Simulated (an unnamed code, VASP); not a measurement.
HfH2 in VASP and in the unnamed code

INCAR

```
SYSTEM = HfH2
PREC = Accurate
ENCUT = 520
EDIFF = 1E-8
ISMEAR = -1
SIGMA = 0.03
LREAL = .FALSE.
LASPH = .TRUE.
NELM = 100
ALGO = Normal
ISIF = 2
LWAVE = .FALSE.
LCHARG = .FALSE.
GGA = PE
LEFG = .TRUE.
NBANDS = 13
```

The input KPOINTS:

```
Automatic mesh
0
G
  12 12 12
  0 0 0
```

File POSCAR:

```
HfH2
1.0
   -1.7390000000      1.7390000000      2.1805000000
    1.7390000000     -1.7390000000      2.1805000000
    1.7390000000      1.7390000000     -2.1805000000
Hf H
1 2
Direct
    0.0000000000      0.0000000000      0.0000000000
    0.7500000000      0.2500000000      0.5000000000
    0.2500000000      0.7500000000      0.5000000000
```

Input for the unnamed code:

```yaml
crystal:
  lattice:
    - [-1.739, 1.739, 2.1805]
    - [1.739, -1.739, 2.1805]
    - [1.739, 1.739, -2.1805]
  atoms:
    - { symbol: Hf, position: [0.0, 0.0, 0.0] }
    - { symbol: H, position: [0.75, 0.25, 0.5] }
    - { symbol: H, position: [0.25, 0.75, 0.5] }
kpoints:
  mp_grid: { grid: [12, 12, 12] }
  band_path:
    path:
      - [0.0, 0.0, 0.0]
      - [0.0, 0.0, 0.5]
      - [0.25, 0.25, 0.25]
      - [0.0, 0.5, 0.0]
      - [0.0, 0.0, 0.0]
      - [0.5, 0.5, -0.5]
      - [0.4090109348, 0.5909890652, -0.4090109348]
      - [-0.4090109348, 0.4090109348, 0.4090109348]
      - [0.0, 0.0, 0.0]
    npoints: 8
scf:
  occupations: { method: fermi_dirac, width: 0.03 }
hamiltonian:
  xc: pbe
  pseudopotentials: { kind: paw }
output:
  forces: true
  stress: true
  eigenvalues: true
  efg: { contact_densities: true }
  populations: true
  bader: true
  dos: { projected: true, de: 0.2, e_range: [-14, 8] }
```

Alike in both runs: task electric field gradients; functional PBE; k mesh 12 × 12 × 12; occupations fermi-dirac, width 0.03 eV; no spin polarisation.

|  | VASP | unnamed code |
| --- | --- | --- |
| version | VASP 6.6.1 | unnamed code |
| potentials or method | VASP PAW PBE potentials, release 64 (Hf_pv, H) | PAW with the unnamed code's default frozen-core files, scalar-relativistic |
| plane-wave cutoff (eV) | 520 | 420 |
| valence electrons in the cell | 12 | 28 |

The unnamed code gave:

| Property | Result |
| --- | --- |
| pressure (GPa) | -0.5 |
| largest component of the traceless stress (GPa) | 0.91 |
| Vzz of the field gradient on the site that differs most (V/Å²) | -31.3 |

**Question.** Estimate VASP's values.

**Answer.** Pressure (GPa): -1.3; largest component of the traceless stress (GPa): 0.85; Vzz of the field gradient on the site that differs most (V/Å²): -23.9.

The two sets of potentials don't hold the same shells in valence. The unnamed code warned: «gradients_without_spin_orbit».

The runs have no spin-orbit coupling, so splittings on Hf are missing.
